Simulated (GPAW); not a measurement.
A run of GPAW 26.7.0:

run.py

```python
from ase import Atoms
from ase.eos import EquationOfState
from ase.io import Trajectory
from ase.units import GPa
from gpaw import GPAW, PW, setup_paths

setup_paths.insert(0, '.')

atoms = Atoms(['Tl', 'Br'],
              cell=[[3.98, 0.0, 0.0],
                    [0.0, 3.98, 0.0],
                    [0.0, 0.0, 3.98]],
              scaled_positions=[[0.0, 0.0, 0.0],
                                [0.5, 0.5, 0.5]],
              pbc=True)

traj = Trajectory('eos.traj', 'w')
volumes, energies = [], []
for x in [0.94, 0.96, 0.98, 1.0, 1.02, 1.04, 1.06]:
    a = atoms.copy()
    a.set_cell(atoms.cell * x**(1 / 3), scale_atoms=True)
    calc = GPAW(mode=PW(600),
                xc='PBEsol',
                kpts={'size': (7, 7, 7), 'gamma': True},
                occupations={'name': 'fermi-dirac', 'width': 0.05},
                nbands=19,
                convergence={'density': 1e-05, 'energy': 1e-05},
                maxiter=150,
                txt=f'eos-{x:.2f}.txt')
    a.calc = calc
    energies.append(a.get_potential_energy(force_consistent=True))
    volumes.append(a.get_volume())
    p = -a.get_stress()[:3].mean() / GPa
    calc.write(f'eos-{x:.2f}.gpw')
    traj.write(a)
    print(f'{x:.2f} {volumes[-1]:10.4f} A^3 {energies[-1]:14.6f} eV {p:9.3f} GPa', flush=True)

v0, e0, B = EquationOfState(volumes, energies, eos='birchmurnaghan').fit()
print(f'V0 = {v0:.4f} A^3, E0 = {e0:.6f} eV, B0 = {B / GPa:.2f} GPa')
```

Potentials or basis: PAW data sets generated in the run's folder for this functional, pw.

Command:

```bash
$ gpaw-setup -f PBEsol Br Tl
$ OMP_NUM_THREADS=1 python run.py
```

Hardware: 1 thread of Arm Neoverse V1, with other jobs on the host.

Q: Estimate the wall time of this run.

A: Wall time 99 s on 1 thread of Arm Neoverse V1, on a shared host, peak memory 0.22 GiB. Counts: scf iterations 63, plane waves 2034, bands 19, k points 20.
